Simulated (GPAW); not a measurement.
# Cu (Fm-3m) in GPAW: further runs, part 2 of 2

GPAW 26.7.0. Earlier steps stand in the parts before.

**5. Equation of state, SCAN+D3**

The input, run.py:

```python
import spglib
from ase import Atoms
from ase.calculators.mixing import SumCalculator
from ase.eos import EquationOfState
from ase.io import Trajectory, read
from ase.units import GPa
from dftd3.ase import DFTD3
from gpaw import GPAW, PW

atoms = read('Cu.cif')
cell, positions, numbers = spglib.find_primitive(
    (atoms.cell[:], atoms.get_scaled_positions(), atoms.numbers), symprec=1e-4)
atoms = Atoms(numbers, cell=cell, scaled_positions=positions, pbc=True)

traj = Trajectory('eos.traj', 'w')
volumes, energies = [], []
for x in [0.94, 0.96, 0.98, 1.0, 1.02, 1.04, 1.06]:
    a = atoms.copy()
    a.set_cell(atoms.cell * x**(1 / 3), scale_atoms=True)
    calc = GPAW(mode=PW(600),
                xc='MGGA_X_SCAN+MGGA_C_SCAN',
                kpts={'size': (13, 13, 13), 'gamma': True},
                occupations={'name': 'fermi-dirac', 'width': 0.05},
                nbands=14,
                convergence={'density': 1e-05, 'energy': 1e-05},
                maxiter=150,
                txt=f'eos-{x:.2f}.txt')
    a.calc = SumCalculator([calc, DFTD3(method='scan', damping='d3zero')])
    energies.append(a.get_potential_energy())
    volumes.append(a.get_volume())
    p = -a.get_stress()[:3].mean() / GPa
    calc.write(f'eos-{x:.2f}.gpw')
    traj.write(a)
    print(f'{x:.2f} {volumes[-1]:10.4f} A^3 {energies[-1]:14.6f} eV {p:9.3f} GPa', flush=True)

v0, e0, B = EquationOfState(volumes, energies, eos='birchmurnaghan').fit()
print(f'V0 = {v0:.4f} A^3, E0 = {e0:.6f} eV, B0 = {B / GPa:.2f} GPa')
```

The input, Cu.cif:

```cif
data_Cu
_cell_length_a 3.61500000
_cell_length_b 3.61500000
_cell_length_c 3.61500000
_cell_angle_alpha 90.00000000
_cell_angle_beta 90.00000000
_cell_angle_gamma 90.00000000
_space_group_name_H-M_alt 'Fm-3m'
_space_group_name_Hall '-F 4 2 3'
_space_group_IT_number 225
loop_
_space_group_symop_operation_xyz
'x,y,z'
'-x,-y,-z'
'-y,x,z'
'y,-x,-z'
'-x,-y,z'
'x,y,-z'
'y,-x,z'
'-y,x,-z'
'x,-y,-z'
'-x,y,z'
'-y,-x,-z'
'y,x,z'
'-x,y,-z'
'x,-y,z'
'y,x,-z'
'-y,-x,z'
'z,x,y'
'-z,-x,-y'
'z,-y,x'
'-z,y,-x'
'z,-x,-y'
'-z,x,y'
'z,y,-x'
'-z,-y,x'
'-z,x,-y'
'z,-x,y'
'-z,-y,-x'
'z,y,x'
'-z,-x,y'
'z,x,-y'
'-z,y,x'
'z,-y,-x'
'y,z,x'
'-y,-z,-x'
'x,z,-y'
'-x,-z,y'
'-y,z,-x'
'y,-z,x'
'-x,z,y'
'x,-z,-y'
'-y,-z,x'
'y,z,-x'
'-x,-z,-y'
'x,z,y'
'y,-z,-x'
'-y,z,x'
'x,-z,y'
'-x,z,-y'
'x,y+1/2,z+1/2'
'-x,-y+1/2,-z+1/2'
'-y,x+1/2,z+1/2'
[... 62 lines left out ...]
'-z+1/2,-x,-y+1/2'
'z+1/2,-y,x+1/2'
'-z+1/2,y,-x+1/2'
'z+1/2,-x,-y+1/2'
'-z+1/2,x,y+1/2'
'z+1/2,y,-x+1/2'
'-z+1/2,-y,x+1/2'
'-z+1/2,x,-y+1/2'
'z+1/2,-x,y+1/2'
'-z+1/2,-y,-x+1/2'
'z+1/2,y,x+1/2'
'-z+1/2,-x,y+1/2'
'z+1/2,x,-y+1/2'
'-z+1/2,y,x+1/2'
'z+1/2,-y,-x+1/2'
'y+1/2,z,x+1/2'
'-y+1/2,-z,-x+1/2'
'x+1/2,z,-y+1/2'
'-x+1/2,-z,y+1/2'
'-y+1/2,z,-x+1/2'
'y+1/2,-z,x+1/2'
'-x+1/2,z,y+1/2'
'x+1/2,-z,-y+1/2'
'-y+1/2,-z,x+1/2'
'y+1/2,z,-x+1/2'
'-x+1/2,-z,-y+1/2'
'x+1/2,z,y+1/2'
'y+1/2,-z,-x+1/2'
'-y+1/2,z,x+1/2'
'x+1/2,-z,y+1/2'
'-x+1/2,z,-y+1/2'
'x+1/2,y+1/2,z'
'-x+1/2,-y+1/2,-z'
'-y+1/2,x+1/2,z'
'y+1/2,-x+1/2,-z'
'-x+1/2,-y+1/2,z'
'x+1/2,y+1/2,-z'
'y+1/2,-x+1/2,z'
'-y+1/2,x+1/2,-z'
'x+1/2,-y+1/2,-z'
'-x+1/2,y+1/2,z'
'-y+1/2,-x+1/2,-z'
'y+1/2,x+1/2,z'
'-x+1/2,y+1/2,-z'
'x+1/2,-y+1/2,z'
'y+1/2,x+1/2,-z'
'-y+1/2,-x+1/2,z'
'z+1/2,x+1/2,y'
'-z+1/2,-x+1/2,-y'
'z+1/2,-y+1/2,x'
'-z+1/2,y+1/2,-x'
'z+1/2,-x+1/2,-y'
'-z+1/2,x+1/2,y'
'z+1/2,y+1/2,-x'
'-z+1/2,-y+1/2,x'
'-z+1/2,x+1/2,-y'
'z+1/2,-x+1/2,y'
'-z+1/2,-y+1/2,-x'
'z+1/2,y+1/2,x'
'-z+1/2,-x+1/2,y'
'z+1/2,x+1/2,-y'
'-z+1/2,y+1/2,x'
'z+1/2,-y+1/2,-x'
'y+1/2,z+1/2,x'
'-y+1/2,-z+1/2,-x'
'x+1/2,z+1/2,-y'
'-x+1/2,-z+1/2,y'
'-y+1/2,z+1/2,-x'
'y+1/2,-z+1/2,x'
'-x+1/2,z+1/2,y'
'x+1/2,-z+1/2,-y'
'-y+1/2,-z+1/2,x'
'y+1/2,z+1/2,-x'
'-x+1/2,-z+1/2,-y'
'x+1/2,z+1/2,y'
'y+1/2,-z+1/2,-x'
'-y+1/2,z+1/2,x'
'x+1/2,-z+1/2,y'
'-x+1/2,z+1/2,-y'
loop_
_atom_site_label
_atom_site_type_symbol
_atom_site_symmetry_multiplicity
_atom_site_Wyckoff_symbol
_atom_site_fract_x
_atom_site_fract_y
_atom_site_fract_z
_atom_site_occupancy
Cu1 Cu 4 a 0.0000000000 0.0000000000 0.0000000000 1
```

Potentials or basis: GPAW PAW data sets (gpaw-data 1.2.1), pw.

Launch:

```
OMP_NUM_THREADS=1 python run.py
```

Standard output:

```text
__  _  _
 | _ |_)|_||  |
 |__||  | ||/\| - 26.7.0

Input parameters:
  mode=PW(ecut=600.0),
  convergence={'density': 1e-05, 'energy': 1e-05},
  kpts=MonkhorstPack(size=(13, 13, 13), gamma=True),
  maxiter=150,
  nbands=14,
  occupations=Occupations(name='fermi-dirac', width=0.05),
  xc=XC(name='MGGA_X_SCAN+MGGA_C_SCAN')

Diagonalizing LCAO Hamiltonian
Converting LCAO to pw mode

       Cu

Atoms  # Å, Bohr magnetons
|   | symbol |        x |        y |        z |    initial magnetic moments |
|---|--------|----------|----------|----------|-----------------------------|
| 0 |     Cu | 0.000000 | 0.000000 | 0.000000 | ( 0.0000,  0.0000,  0.0000) |

Unit cell  # Å
| periodic |        x |        y |        z |  lengths |    angles |
|----------|----------|----------|----------|----------|-----------|
|      yes | 0.000000 | 1.770602 | 1.770602 | 2.504009 | 60.000000 |
|      yes | 1.770602 | 0.000000 | 1.770602 | 2.504009 | 60.000000 |
|      yes | 1.770602 | 1.770602 | 0.000000 | 2.504009 | 60.000000 |

Number of symmetries: 48
Symmetry operations  # r_c * U_cc + t_c -> r_c
|    | kind |            matrix            |
|----|------|------------------------------|
|  0 |  σ   |  1, 0, 0,  1, 0,-1,  1,-1, 0 |
|  1 |  C2  |  1, 0, 0,  1,-1, 0,  1, 0,-1 |
|  2 |  E   |  1, 0, 0,  0, 1, 0,  0, 0, 1 |
|  3 |  σ   |  1, 0, 0,  0, 0, 1,  0, 1, 0 |
|  4 |  C4  |  1, 0,-1,  1, 0, 0,  1,-1, 0 |
|  5 |  S6  |  1, 0,-1,  1,-1, 0,  1, 0, 0 |
|  6 |  σ   |  1, 0,-1,  0, 1,-1,  0, 0,-1 |
|  7 |  C3  |  1, 0,-1,  0, 0,-1,  0, 1,-1 |
|  8 |  S6  |  1,-1, 0,  1, 0, 0,  1, 0,-1 |
|  9 |  C4  |  1,-1, 0,  1, 0,-1,  1, 0, 0 |
| 10 |  C3  |  1,-1, 0,  0,-1, 1,  0,-1, 0 |
[... 144 lines left out ...]

SCF iterations
|iter     | |      energy | eigst |  dens |
|---------|-|-------------|-------|-------|
|iter:   1| |  -15.225761 | -0.47 |       |
|iter:   2| |  -14.408628 | -1.50 | -0.91 |
|iter:   3| |  -14.198573 | -2.47 | -1.10 |
|iter:   4| |  -14.129632 | -2.52 | -1.35 |
|iter:   5| |  -14.134211 | -2.99 | -1.83 |
|iter:   6| |  -14.138207 | -2.49 | -2.09 |
|iter:   7| |  -14.136474 | -4.99 | -2.33 |
|iter:   8| |  -14.136355 | -5.19 | -2.78 |
|iter:   9| |  -14.136302 | -5.27 | -3.01 |
|iter:  10| |  -14.136306c| -6.97 | -4.38 |
|iter:  11| |  -14.136306c| -7.39 | -4.46 |
|iter:  12| |  -14.136306c| -8.39c| -4.24 |
|iter:  13| |  -14.136306c| -7.80c| -5.24c|

Converged in 13 steps
Energy contributions relative to reference atoms: (reference = -45021.451841)

Energy contributions:
  Kinetic:          -3.071533
  Coulomb:           1.606225
  Zero:              0.040655
  External:          0.000000
  Xc:              -12.710315
  Entropy:          -0.002677
  Spinorbit:         0.000000
  ----------------------------
  Free energy:     -14.137644
  Extrapolated:    -14.136306

dipole moment: (-7.697738, -7.697738, -7.697738)  # |e|*Ang

Fermi level: 8.762
Eigenvalues  # (at kpt = [0.000, 0.000, 0.000])
| band index |      eig [eV] | occ [0-2] |
|------------|---------------|-----------|
|          0 |        -1.675 |     2.000 |
|          1 |         5.269 |     2.000 |
|          2 |         5.269 |     2.000 |
|          3 |         5.269 |     2.000 |
|          4 |         6.155 |     2.000 |
|          5 |         6.155 |     2.000 |
|          6 |        32.944 |     0.000 |
|          7 |        36.230 |     0.000 |
|          8 |        36.230 |     0.000 |
|          9 |        36.230 |     0.000 |
|         10 |        38.430 |     0.000 |
|         11 |        38.430 |     0.000 |
|         12 |        38.430 |     0.000 |
|         13 |        42.567 |     0.000 |

No gap
No difference between direct/indirect transitions

Stress tensor  # eV/Ang^3
|         x |         y |         z |
|-----------|-----------|-----------|
| -0.026856 | -0.000000 | -0.000000 |
| -0.000000 | -0.026856 | -0.000000 |
| -0.000000 | -0.000000 | -0.026856 |

# Writing to eos-0.94.gpw (mode='')
```

stdout:

```text
0.94    11.1018 A^3     -14.308554 eV     1.968 GPa
0.96    11.3380 A^3     -14.309196 eV    -1.672 GPa
0.98    11.5742 A^3     -14.304751 eV    -4.871 GPa
1.00    11.8104 A^3     -14.295841 eV    -7.681 GPa
1.02    12.0466 A^3     -14.283034 eV   -10.157 GPa
1.04    12.2828 A^3     -14.266787 eV   -12.331 GPa
1.06    12.5190 A^3     -14.247518 eV   -14.238 GPa
V0 = 11.2465 A^3, E0 = -14.309584 eV, B0 = 172.14 GPa
```

eos-0.98.txt:

```text
SCF iterations
|iter     | |      energy | eigst |  dens |
|---------|-|-------------|-------|-------|
|iter:   1| |  -15.251410 | -0.46 |       |
|iter:   2| |  -14.387575 | -1.50 | -0.90 |
|iter:   3| |  -14.196918 | -2.45 | -1.11 |
|iter:   4| |  -14.130793 | -2.50 | -1.35 |
|iter:   5| |  -14.136186 | -3.00 | -1.82 |
|iter:   6| |  -14.141037 | -2.47 | -2.09 |
[... 40 lines left out ...]
|         11 |        37.145 |     0.000 |
|         12 |        37.145 |     0.000 |
|         13 |        41.277 |     0.000 |

No gap
No difference between direct/indirect transitions

Stress tensor  # eV/Ang^3
|        x |        y |        z |
|----------|----------|----------|
| 0.017214 | 0.000000 | 0.000000 |
| 0.000000 | 0.017214 | 0.000000 |
| 0.000000 | 0.000000 | 0.017214 |

# Writing to eos-0.98.gpw (mode='')
```

Results:

```
Equilibrium volume : 11.25 Å³/atom (rough: see the caveat)
Bulk modulus       : 172 GPa (rough)
```

Energy against volume, from the lowest point:
```csv
volume (Å³/atom),energy (meV/atom)
11.102,0.63
11.338,0.00
11.574,4.45
11.810,13.36
12.047,26.16
12.283,42.41
12.519,61.67
```

Caveat: with these Cu and Au data sets, volumes or pressures lay over 1.5 % or 2 GPa off other programs in two to four cells of ten; the PAW data sets were made with another functional, which shifts forces and pressure a little.
